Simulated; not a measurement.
# BiPt at several levels of theory

One geometry, relaxed with PBE, and single points on it; plane waves with PAW potentials, scalar-relativistic unless the row names spin-orbit coupling. No spin polarisation. Meshes are on the primitive cell of 4 atoms. Gaps are the least over mesh and band path; pressure is positive in compression. Smearing is Gaussian, 0.10 eV.

```cif
data_structure
_symmetry_space_group_name_H-M 'P 1'
_symmetry_Int_Tables_number 1
_cell_length_a 4.4282
_cell_length_b 4.4282
_cell_length_c 5.5721
_cell_angle_alpha 90.000
_cell_angle_beta 90.000
_cell_angle_gamma 120.000
_cell_volume 94.62
loop_
_atom_site_label
_atom_site_type_symbol
_atom_site_fract_x
_atom_site_fract_y
_atom_site_fract_z
_atom_site_occupancy
Bi1 Bi 0.33333 0.66667 0.25000 1
Bi2 Bi 0.66667 0.33333 0.75000 1
Pt1 Pt 0.00000 0.00000 0.00000 1
Pt2 Pt 0.00000 0.00000 0.50000 1
```

```
                       level cutoff (eV) k mesh gap (eV) pressure (GPa) rough cost with bands (core-min)
                         PBE          420  12×12×8         0             0.0                               0.8
                      r2SCAN          500  12×12×8         0            -3.1                               1.3
PBE with spin-orbit coupling          420  12×12×8         0             0.1                               2.1
                         LDA          420  12×12×8         0            -7.5                               0.8
```

Spin-orbit coupling is left out except in a row that names it, which matters for the bands of heavy elements.

Hardware for the timed runs behind this: one thread of Intel Xeon 6975P-C (Granite Rapids). The hosts were shared, and the program was a development build.
